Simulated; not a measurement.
# TiRh (P4/mmm): further runs

The runs below take TiRh through single point, with PBEsol.

Program: an electronic-structure code. These are calculated values, not measurements. Logs are shortened: lines on timing, memory, paths and dates and some standing lists are left out, and cuts for length are marked.

## (1) The structure

Symmetry: P4/mmm, No. 123, tetragonal system. Conventional cell: a = 3.115 Å, b = 3.115 Å, c = 2.991 Å, α = 90.00°, β = 90.00°, γ = 90.00°. Around Rh (site symmetry 4/mmm) lie 8 Ti at 2.66 Å and 2 Rh at 2.99 Å. Ti (site symmetry 4/mmm) is surrounded by 8 Rh at 2.66 Å and 2 Ti at 2.99 Å.

The cell comes from a database or a generator and needn't be the stable form of this composition.

## (2) Single point, PBEsol, 14.51 Å³/atom

input.yaml

```yaml
crystal:
  lattice:
    - [3.115202, 0.0, 0.0]
    - [0.0, 3.115202, 0.0]
    - [0.0, 0.0, 2.99059392]
  atoms:
    - { symbol: Rh, position: [0.0, 0.0, 0.0] }
    - { symbol: Ti, position: [0.5, 0.5, 0.5] }
hamiltonian:
  xc: pbesol
  pseudopotentials: { kind: paw }
kpoints:
  mp_grid: { grid: [7, 7, 8] }
scf:
  occupations: { method: fermi_dirac, width: 0.05 }
output:
  forces: true
  stress: true
  eigenvalues: true
```

Potentials or basis: built-in PAW.

The run is started by

```sh
> dft run input.yaml --threads 2 --pin off --max-ram 5632MiB --backend cpu --events-out ev --progress --plain --runs-dir out
```

The program printed:

```text
Warning: RAYON_NUM_THREADS=2 ignored (pool sized by the plan → 2); use --threads N
Engine: dft, x86_64-unknown-linux-gnu
Pseudopotentials: kind: paw
Pseudopotential: Rh, paw, valence charge 17, recommended cutoff 420 eV (normal), Rh.paw
Pseudopotential: Ti, paw, valence charge 12, recommended cutoff 420 eV (normal), Ti.paw
Functional definition: PBEsol
  exchange = pbesol_x
  correlation = pbesol_c
Crystal: 2 atoms, lattice volume = 29.022 Å³
Basis set: ecut = 420 eV, 577 PW (Γ), exchange–correlation on 48×48×40 points (8 copies of the dense FFT grid, shifted against one another)
Bands: 19, of which v1, the nominal top of the filled ones, is band 15 counted from 1 (14 counted from 0)
Symmetry: 16 space group operations
Space group: P4/mmm (ITA 123), of the structure as read, at distance tolerance 3.1e-5 Å
k-points: 50 of 392
Non-local potential: Rh, projectors of the file, l = 0: 3, l = 1: 2, l = 2: 2, l = 3: 1
Non-local potential: Ti, projectors of the file, l = 0: 3, l = 1: 2, l = 2: 3, l = 3: 1
PAW form: soft (Blöchl's): semilocal exchange-correlation on the pseudo side does not see the compensation charge
PAW frozen core: Rh, regenerated for the run's functional, and the local potential with it (the file was generated under x = pbe(κ = 0.804, μ = 0.2195149727645171), c = pbe(β = 0.06672455060314922))
PAW frozen core: Ti, regenerated for the run's functional, and the local potential with it (the file was generated under x = pbe(κ = 0.804, μ = 0.2195149727645171), c = pbe(β = 0.06672455060314922))
PAW one-centre angular grid: Rh, 590 points (default); XC on 64 Gauss nodes
PAW one-centre angular grid: Ti, 590 points (default); XC on 64 Gauss nodes
Initial density: superposition of atomic densities (neutral atoms: chi_scale 0, normalization atom), corrected by the library's trained network
Initial wavefunctions: pseudopotential atomic-orbital guess
Functional: x = pbesol(κ = 0.804, μ = 0.12345679012345678), c = pbesol(β = 0.046)
SCF iter   1: F=—  HF=-8814.108745 eV  |F-HF|=—  |Δ(HF+E_count)|=         —  Δρ=1.43e-2  dr2=7.34e-2  ethr=1.77e-3  ⟨swp⟩=4.2  Hψ=3725  notcnv=0
preconditioner: auto → none  [metal: Δε(μ)=0.012 eV  Ē_g=4.802 eV  σ=0.050 eV  W_gap=0.06  n_scr=6 (ndim 8)  ℏωp=24.9 eV  f_vac=0.000  D(μ)=3.06/eV (n_scr^D=32)  sad-step TF]
SCF iter   2: F=—  HF=-8814.102462 eV  |F-HF|=—  |Δ(HF+E_count)|=   6.28e-3  Δρ=8.37e-3  dr2=3.12e-2  ethr=2.53e-4  ⟨swp⟩=2.0  Hψ=1529  notcnv=0
SCF iter   3: F=—  HF=-8814.099043 eV  |F-HF|=—  |Δ(HF+E_count)|=   3.42e-3  Δρ=1.80e-3  dr2=1.57e-3  ethr=1.07e-4  ⟨swp⟩=1.0  Hψ=952  notcnv=0
SCF iter   4: F=—  HF=-8814.098937 eV  |F-HF|=—  |Δ(HF+E_count)|=   1.06e-4  Δρ=3.27e-4  dr2=1.98e-5  ethr=5.40e-6  ⟨swp⟩=1.4  Hψ=991  notcnv=0
SCF iter   5: F=—  HF=-8814.098941 eV  |F-HF|=—  |Δ(HF+E_count)|=   3.85e-6  Δρ=9.07e-5  dr2=1.24e-6  ethr=6.83e-8  ⟨swp⟩=2.4  Hψ=1475  notcnv=0
SCF iter   6: F=-8814.098940 eV  HF=-8814.098940 eV  |F-HF|=1.13e-8  |Δ(HF+E_count)|=   3.49e-7  Δρ=1.28e-5  dr2=1.69e-8  ethr=3.45e-10  ⟨swp⟩=5.1  Hψ=4113  notcnv=0
SCF 1 converged in 6 iterations: F = -8814.098940 eV  dr2 = 1.69e-8
SCF converged after 6 iterations
Free energy (F): -8814.098940 eV
Harris-Foulkes:  -8814.098940 eV  (|F-HF|=1.13e-8)
Internal energy: -8814.073692 eV  (E = F + TS)
E sigma→0 (E₀):  -8814.086316 eV
Entropy (-TS):   -0.025248 eV (-12.624 meV/atom)
Fermi energy:    19.124319 eV
--- Per-component energies (eV) ---
  E_band       = -243.780836
  E_kinetic    = 847.780080
  E_local      = -2422.245860  (includes V_loc(G=0)·N_el)
  E_nonlocal   = 365.006540
  E_hartree    = 904.477010
  E_xc         = -318.694732
  E_vxc        = -401.310216  (∫ρ·V_xc dr)
  E_paw        = -4546.165700  (= ΣΔE_a)
  E_vpaw       = -441.969801  (= ΣTr[D̂ρ^β])
  E_aug_tail   = 0.000913  (compensation charges beyond the density's cutoff)
  E_ewald      = -3644.647528
  E_core_change = 0.415584  (= ΣΔE_core)
  E_smearing   = -0.025248  (= −TS)
  E_closure    = -0.000000  (closes the sum)
  Σ components = -8814.098940   (vs F -8814.098940, Δ=0.00e0)
--- Forces (eV/Å), atoms counted from 1 ---
  atom   1  Rh    -0.00000000     0.00000000     0.00000000
  atom   2  Ti     0.00000000     0.00000000     0.00000000
  max |Σ_I F_I| component: 4.77e-29 eV/Å
--- Stress (GPa, compression-positive) ---
       -0.057368       0.000000       0.000000
        0.000000      -0.057368       0.000000
        0.000000       0.000000      -1.938804
  P = ⅓ Tr σ = -0.6845 GPa (-6.845 kbar)
--- Band table (eV; the first three rows and the last of 50) ---
  k-point 0: bands = ["-59.8149", "-38.1116", "-27.7125", "-27.7125", "-27.6856", "-14.3661", "-14.3661", "-14.3290", "11.4067", "13.6367", "13.6820", "16.4639", "16.7664", "16.7664", "19.7280", "20.1304", "21.7115", "21.7115", "21.7638"]
  k-point 1: bands = ["-59.8135", "-38.1078", "-27.7103", "-27.7103", "-27.7040", "-14.3745", "-14.3645", "-14.3645", "11.7385", "13.7860", "13.9180", "16.5575", "16.6784", "16.6784", "19.8658", "19.8790", "21.1892", "21.1892", "21.6171"]
  k-point 2: bands = ["-59.8100", "-38.0986", "-27.7480", "-27.7050", "-27.7050", "-14.4834", "-14.3606", "-14.3606", "12.6402", "14.2021", "14.5262", "16.4781", "16.4781", "16.8065", "19.2181", "20.1832", "20.2484", "20.2484", "21.2410"]
  k-point 49: bands = ["-59.7950", "-38.0469", "-27.8028", "-27.7715", "-27.7708", "-14.5907", "-14.5216", "-14.5188", "14.7458", "14.8805", "15.0370", "16.8178", "16.8984", "17.4957", "18.5194", "18.5701", "21.4652", "21.7326", "26.8443"]
```

Wall time 1.5 s (2 threads of Intel Xeon Platinum 8259CL at 2.50GHz (Skylake/Cascade Lake), shared host); peak memory 0.37 GiB.

What came out:

| Quantity | Value |
| --- | --- |
| Free energy | -8814.0989 eV |
| Pressure | -0.7 GPa |
| Band gap on the k mesh | none (metal or under the smearing width) |

Caveat: the PAW data sets come from PBE, with cores solved anew for the run's functional, which leaves a small shift of forces and pressure.

## (3) Single point, PBEsol, 14.81 Å³/atom

Changes to input.yaml since step 2:

```diff
@@ -4,3 +4,3 @@
     - [0.0, 3.115202, 0.0]
-    - [0.0, 0.0, 2.99059392]
+    - [0.0, 0.0, 3.05289796]
   atoms:
@@ -12,3 +12,3 @@
 kpoints:
-  mp_grid: { grid: [7, 7, 8] }
+  mp_grid: { grid: [7, 7, 7] }
 scf:
```

Potentials or basis: built-in PAW.

The run is started by

```sh
> dft run input.yaml --threads 2 --pin off --max-ram 5632MiB --backend cpu --events-out ev --progress --plain --runs-dir out
```

Run time: 1.4 s. Hardware: 2 threads of Intel Xeon Platinum 8259CL at 2.50GHz (Skylake/Cascade Lake), shared host; peak memory 0.37 GiB.

Results (log left out):

```
Free energy            : -8814.0894 eV
Pressure               : -4.8 GPa
Band gap on the k mesh : none (metal or under the smearing width)
```

Caveat: the PAW data sets come from PBE, with cores solved anew for the run's functional, which leaves a small shift of forces and pressure.
